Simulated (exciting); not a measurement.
Input of an exciting sodium run:

Contents of input.xml:

```xml
<input>
  <title>TlCl</title>
  <structure speciespath="./" tshift="false">
    <crystal scale="1">
      <basevect>7.245209961815 0.000000000000 0.000000000000</basevect>
      <basevect>0.000000000000 7.245209961815 0.000000000000</basevect>
      <basevect>0.000000000000 0.000000000000 7.245209961815</basevect>
    </crystal>
    <species speciesfile="Tl.xml" rmt="2.3">
      <atom coord="0.000000000000 0.000000000000 0.000000000000"/>
    </species>
    <species speciesfile="Cl.xml" rmt="1.9">
      <atom coord="0.500000000000 0.500000000000 0.500000000000"/>
    </species>
  </structure>
  <groundstate do="fromscratch" ngridk="7 7 7" rgkmax="7.5" gmaxvr="14" lmaxapw="10" lmaxmat="10" lmaxvr="8" xctype="LDA_PW" stype="Fermi Dirac" swidth="0.00183747" nempty="10" ValenceRelativity="iora*" epsengy="1e-05" epspot="1e-05" maxscl="60" outputlevel="low"/>
  <properties>
    <bandstructure>
      <plot1d>
        <path steps="80">
          <point coord="0 0 0" label="G"/>
          <point coord="0 0.5 0" label="X"/>
          <point coord="0.5 0.5 0" label="M"/>
          <point coord="0 0 0" label="G"/>
          <point coord="0.5 0.5 0.5" label="R"/>
          <point coord="0 0.5 0" label="X" breakafter="true"/>
          <point coord="0.5 0.5 0" label="M"/>
          <point coord="0.5 0.5 0.5" label="R"/>
        </path>
      </plot1d>
    </bandstructure>
    <chargedensityplot>
      <plot3d>
        <box grid="20 20 20">
          <origin coord="0 0 0"/>
          <point coord="1 0 0"/>
          <point coord="0 1 0"/>
          <point coord="0 0 1"/>
        </box>
      </plot3d>
    </chargedensityplot>
    <elfplot>
      <plot3d>
        <box grid="20 20 20">
          <origin coord="0 0 0"/>
          <point coord="1 0 0"/>
          <point coord="0 1 0"/>
          <point coord="0 0 1"/>
        </box>
      </plot3d>
    </elfplot>
    <exccplot>
      <plot3d>
        <box grid="20 20 20">
          <origin coord="0 0 0"/>
          <point coord="1 0 0"/>
          <point coord="0 1 0"/>
          <point coord="0 0 1"/>
        </box>
      </plot3d>
    </exccplot>
  </properties>
</input>
```

Potentials or basis: all-electron LAPW+lo, shipped species files, valence relativity iora*.

Run with:

```bash
$ OMP_NUM_THREADS=1 exciting_smp
```

Question: What does it give for the band gap along the path?

Answer: 1.87 eV, direct.

Levels at the corners of the path, in eV from the valence-band top:
| point | band 9 | band 10 | band 11 | band 12 | band 13 | band 14 | band 15 | band 16 | band 17 | band 18 |
| --- | --- | --- | --- | --- | --- | --- | --- | --- | --- | --- |
| Γ | -9.63 | -4.70 | -1.51 | -1.51 | -1.51 | 7.60 | 7.60 | 7.66 | 7.66 | 7.66 |
| X | -9.62 | -5.56 | -1.06 | -1.06 | 0.00 | 1.87 | 6.39 | 6.39 | 8.54 | 11.29 |
| M | -9.55 | -3.50 | -3.03 | -3.03 | -1.01 | 4.75 | 4.75 | 8.19 | 8.31 | 11.18 |
| Γ | -9.63 | -4.70 | -1.51 | -1.51 | -1.51 | 7.60 | 7.60 | 7.66 | 7.66 | 7.66 |
| R | -9.55 | -2.28 | -2.00 | -2.00 | -2.00 | 2.34 | 2.34 | 2.34 | 12.60 | 12.60 |
| X | -9.62 | -5.56 | -1.06 | -1.06 | 0.00 | 1.87 | 6.39 | 6.39 | 8.54 | 11.29 |
| M | -9.55 | -3.50 | -3.03 | -3.03 | -1.01 | 4.75 | 4.75 | 8.19 | 8.31 | 11.18 |
| R | -9.55 | -2.28 | -2.00 | -2.00 | -2.00 | 2.34 | 2.34 | 2.34 | 12.60 | 12.60 |

Caveat: spin-orbit coupling is left out, which moves the levels of the heavy elements.

The LDA band structure behind this (2 atoms in its input) took 2 min of wall time on one thread of Arm Neoverse V1. The host was shared with other jobs, which can slow a run.
